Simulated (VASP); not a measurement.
The system is YSb.

```xyz
2
Lattice="0.0000 3.0950 3.0950 3.0950 0.0000 3.0950 3.0950 3.0950 0.0000" Properties=species:S:1:pos:R:3 pbc="T T T"
Sb    0.0000    0.0000    0.0000
Y     3.0950    3.0950    3.0950
```

Base run:

| Quantity | Value |
| --- | --- |
| Program | VASP 6.6.1 |
| Functional | MS2 |
| Potentials or basis | VASP PAW PBE potentials, release 64 (Sb, Y_sv) |
| Cutoff | 520 eV |
| k mesh | 8 × 8 × 8 |
| Occupations | fermi-dirac, width 0.05 eV |
| Spin | no spin polarisation |

Its results: pressure -0.8 GPa.

**Question.** The run is repeated on the same cell with these changes: functional from MS2 to HSEsol; k mesh from 8 × 8 × 8 to 4 × 4 × 4. What comes out?

**Answer.** Pressure -2.3 GPa.

Several settings changed at once, so the effect can't be laid on one alone.

Caveats: some runs use coarse meshes; the PAW data sets were made with another functional, which shifts forces and pressure a little.

Time and hardware: of two timed runs behind this (inputs of 2 atoms), the shorter took 7.4 min of wall time and the longer 17 min, on one MPI rank of AMD EPYC 9R45 (Zen 5) or Intel Xeon Platinum 8488C (Sapphire Rapids). The hosts were shared with other jobs, which can slow a run.
